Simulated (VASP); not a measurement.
The system is SrSi3Au.

```
Au Sr Si
1.0
    -2.21381    2.21381    4.95485
     2.21381   -2.21381    4.95485
     2.21381    2.21381   -4.95485
Au Sr Si
1 1 3
Direct
  0.63324 0.63324 0.00000
  0.99907 0.99907 0.00000
  0.75583 0.25583 0.50000
  0.25583 0.75583 0.50000
  0.37854 0.37854 0.00000
```

The cell is a database's computed one.

| Item | Value |
| --- | --- |
| Program | VASP 6.6.1 |
| Task | relaxation of cell and atoms |
| Functional | LDA |
| Potentials or basis | VASP PAW LDA potentials, release 64 (Au, Sr_sv, Si) |
| Cutoff | 600 eV |
| k mesh | 9 × 9 × 9 |
| Occupations | fermi-dirac, width 0.05 eV |
| Spin | no spin polarisation |

At the start: pressure -3.8 GPa; volume 19.43 Å³/atom.

Q: Where does the relaxation end?

A: Over 12 steps the energy falls by 10.7 meV/atom and the volume is 18.60 Å³/atom (-4.2 %); space group I4mm (No. 107, to 0.05 Å).

The path:
| step | energy change (eV) | largest force (eV/Å) | pressure (GPa) | volume (Å³) |
| --- | --- | --- | --- | --- |
| 1 | 0.0000 | 0.1882 | -3.80 | 97.13 |
| 2 | -0.0326 | 0.2054 | 2.68 | 90.79 |
| 3 | -0.0512 | 0.1670 | 0.03 | 93.09 |
| 4 | -0.0525 | 0.0690 | 0.02 | 93.06 |
| 5 | -0.0528 | 0.0386 | 0.01 | 93.05 |
| 6 | -0.0533 | 0.0266 | -0.01 | 93.07 |
| 7 | -0.0534 | 0.0122 | -0.04 | 93.09 |
| 8 | -0.0534 | 0.0125 | -0.04 | 93.09 |
| 9 | -0.0534 | 0.0194 | -0.02 | 93.08 |
| 10 | -0.0534 | 0.0139 | -0.03 | 93.08 |
| 11 | -0.0534 | 0.0134 | -0.04 | 93.08 |
| 12 | -0.0535 | 0.0078 | 0.04 | 93.01 |

Final structure:
```
CELL_PARAMETERS angstrom
-2.17720 2.17720 4.90549
2.17720 -2.17720 4.90549
2.17720 2.17720 -4.90549
ATOMIC_POSITIONS crystal
Au 0.63232 0.63232 0.00000
Sr 0.99809 0.99809 0.00000
Si 0.75561 0.25561 0.50000
Si 0.25561 0.75561 0.50000
Si 0.38087 0.38087 0.00000
```

The LDA cell relaxation behind this (5 atoms in its input) took 19 min of wall time on one MPI rank of Intel Xeon Platinum 8259CL (Skylake/Cascade Lake). The command was `mpirun -np 1 vasp_std > vasp.out`. The host was shared with other jobs.
